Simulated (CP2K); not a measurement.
**Nb2AsC under changes of volume**

One of the cells (14.559 Å³/atom); the others are scaled copies at fixed shape and fractional positions:

```
CELL_PARAMETERS angstrom
3.35724 0.00000 0.00000
-1.67862 2.90746 0.00000
0.00000 0.00000 11.93196
ATOMIC_POSITIONS crystal
Nb 0.33333 0.66667 0.09467
Nb 0.66667 0.33333 0.59467
Nb 0.66667 0.33333 0.90533
Nb 0.33333 0.66667 0.40533
As 0.33333 0.66667 0.75000
As 0.66667 0.33333 0.25000
C 0.00000 0.00000 0.00000
C 0.00000 0.00000 0.50000
```

The cell comes from a database or a generator and needn't be the stable form of this composition.

| Quantity | Value |
| --- | --- |
| Program | CP2K 2026.2 |
| Functional | PBEsol |
| Potentials or basis | POTENTIAL_UZH Nb GTH-PBE-q13, As GTH-PBE-q5, C GTH-PBE-q4; TZVP-MOLOPT-PBE-GTH basis |
| Density cutoff | 6123 eV |
| k mesh | 9 × 9 × 3 |
| Occupations | fermi-dirac, width 0.05 eV |
| Spin | no spin polarisation |

```tsv
volume (Å³/atom)	energy over the lowest point (meV/atom)	pressure (GPa)	largest force (eV/Å)
13.685	17.90	10.4	0.022
13.976	4.22	4.9	0.121
14.267	0.00	-0.1	0.255
14.559	?	?	?
14.850	16.19	-8.5	0.494
15.141	34.93	-12.0	0.601
15.432	59.81	-15.2	0.700
```

What does the run at 14.559 Å³/atom give?

Energy over the lowest point 4.28 meV/atom; pressure -4.5 GPa; largest force 0.378 eV/Å.

Worked out: A Birch-Murnaghan fit of order 3 (a polynomial in V^(-2/3)) to the other rows has its minimum at 14.26 Å³/atom with B0 = V·E''(V) = 229 GPa and B' = 4.3 at fixed shape and positions, which overstates the stiffness. It gives 4.29 meV/atom at 14.559 Å³/atom, against the run's 4.28, and -dE/dV = -4.5 GPa, against -4.5.

Energies are extrapolated to zero smearing.

Caveats: the potentials were made for another functional, which shifts forces and pressure; the basis of atomic orbitals isn't converged, which shifts pressures, moduli and gaps.

Run times: 7 timed runs behind this (PBEsol single point; inputs of 8 atoms) needed 46 to 90 s of wall time each (median 71 s), on 3 MPI ranks of Arm Neoverse V2. Launch command: `OMP_NUM_THREADS=1 mpirun -n 3 cp2k.psmp -i nb2asc_eos.inp -o nb2asc_eos.out`. The hosts were shared, so the times are rough.
